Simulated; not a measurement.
The system is GeSe.

```xyz
2
Lattice="0.0000 2.8085 2.8085 2.8085 0.0000 2.8085 2.8085 2.8085 0.0000" Properties=species:S:1:pos:R:3 pbc="T T T"
Se    2.8085    2.8085    2.8085
Ge    0.0000    0.0000    0.0000
```

Measurements of this composition are mostly on another form, of space group No. 62.

Base run:

```yaml
Program: an electronic-structure code
Functional: revPBE
Potentials_or_basis: built-in PAW
Cutoff: "420 eV (not typed: the program's choice for these potentials)"
k_mesh: 8 × 8 × 8
Occupations: fermi-dirac, width 0.05 eV
Spin: no spin polarisation
```

Its results: band gap on the k mesh 0.12 eV, direct; pressure 2.7 GPa.

Task: After a change of settings the same cell gave: band gap on the k mesh 0.12 eV, direct; pressure 3.2 GPa. Which change was it?
A. functional from revPBE to RPBE
B. functional from revPBE to BLYP
C. functional from revPBE to PBE; occupations from fermi-dirac, width 0.05 eV to gaussian, width 0.012 eV
D. functional from revPBE to r2SCAN; cutoff from 420 eV (not typed: the program's choice for these potentials) to 500 eV (not typed: the program's choice for these potentials)

Result: A.

Caveats: the PAW data sets come from PBE, with cores solved anew for the run's functional, which leaves a small shift of forces and pressure.

Cost: 6 timed runs behind this (inputs of 2 atoms) needed 0.5 to 2.7 s of wall time each (median 1.2 s), on 2 threads of Intel Xeon 6975P-C (Granite Rapids). Among them: PBE single point, 0.5 s; r2SCAN band structure, 2.7 s. The times give a sense of scale, and aren't a controlled comparison. The hosts were shared with other jobs. The program was a development build.
